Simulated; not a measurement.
Space group I4/mmm (No. 139). a = 4.155 Å, b = 4.155 Å, c = 9.972 Å, α = 90.00°, β = 90.00°, γ = 90.00°
```
atom site symmetry x y z
   Y    2a     4/mmm  0.0000  0.0000  0.0000
  Si    4e       4mm  0.0000  0.0000  0.3831
  Pd    4d      -4m2  0.0000  0.5000  0.2500
```

Equation of state of this YSi$_{2}$Pd$_{2}$ structure (not necessarily the ground state), with shape and atoms relaxed at each volume where symmetry leaves them free. It has no gap at any of these volumes. Level of theory: DFT PBE, scalar-relativistic, plane waves, PAW.

Settings: cutoff 420 eV, Γ-centred mesh 12×12×12 on the computed 5-atom cell, Gaussian smearing of 0.10 eV; no spin polarisation.

| V (Å³/atom) | E − E(largest V) (meV/atom) | P (GPa) |
| --- | --- | --- |
| 15.153 | 68.18 | 22.11 |
| 15.670 | 8.47 | 15.10 |
| 16.186 | -30.39 | 9.21 |
| 16.703 | -51.90 | 4.27 |
| 17.220 | -58.72 | 0.03 |
| 17.736 | -52.83 | -3.58 |
| 18.253 | -36.12 | -6.64 |
| 18.942 | 0.00 | -9.95 |

Problem. Fit a third-order Birch–Murnaghan equation to E(V).

Solution. V0 = 17.22 Å³/atom, B0 = 130 GPa, B0' = 4.4.

Cost: 8 runs of about 12 core-minutes in all, on Arm Neoverse V2 (shared hosts).